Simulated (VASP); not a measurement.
The system is HgS.

```xyz
2
Lattice="0.0000 2.7447 2.7447 2.7447 0.0000 2.7447 2.7447 2.7447 0.0000" Properties=species:S:1:pos:R:3 pbc="T T T"
Hg    0.0000    0.0000    0.0000
S     2.7447    2.7447    2.7447
```

Measurements of this composition are mostly on another form, of space group No. 152.

```yaml
Program: VASP 6.6.1
Task: relaxation of cell and atoms
Functional: PBE
Potentials_or_basis: VASP PAW PBE potentials, release 64 (Hg, S)
Cutoff: 600 eV
k_mesh: 14 × 14 × 14
Occupations: gaussian, width 0.1 eV
Spin: no spin polarisation
```

At the start: pressure 3.6 GPa; volume 20.68 Å³/atom.

Question: Where does the relaxation end?

Answer: Over 3 steps the energy falls by 10.8 meV/atom and the volume is 21.69 Å³/atom (+4.9 %); space group Fm-3m (No. 225, to 0.05 Å).

Step by step:
```csv
step,energy change (eV),largest force (eV/Å),pressure (GPa),volume (Å³)
1,0.0000,0.0000,3.59,41.35
2,-0.0185,0.0000,-1.19,44.19
3,-0.0216,0.0000,0.00,43.37
```

Final structure:
```xyz
2
Lattice="0.0000 2.7886 2.7886 2.7886 0.0000 2.7886 2.7886 2.7886 0.0000" Properties=species:S:1:pos:R:3 pbc="T T T"
Hg    0.0000    0.0000    0.0000
S     2.7886    2.7886    2.7886
```

Run time: the PBE cell relaxation behind this (2 atoms in its input) took 73 s (wall time) on one MPI rank of Intel Xeon Platinum 8559C (Emerald Rapids). Launch command: `mpirun -np 1 vasp_std > vasp.out`. The host was shared, so the time is rough.
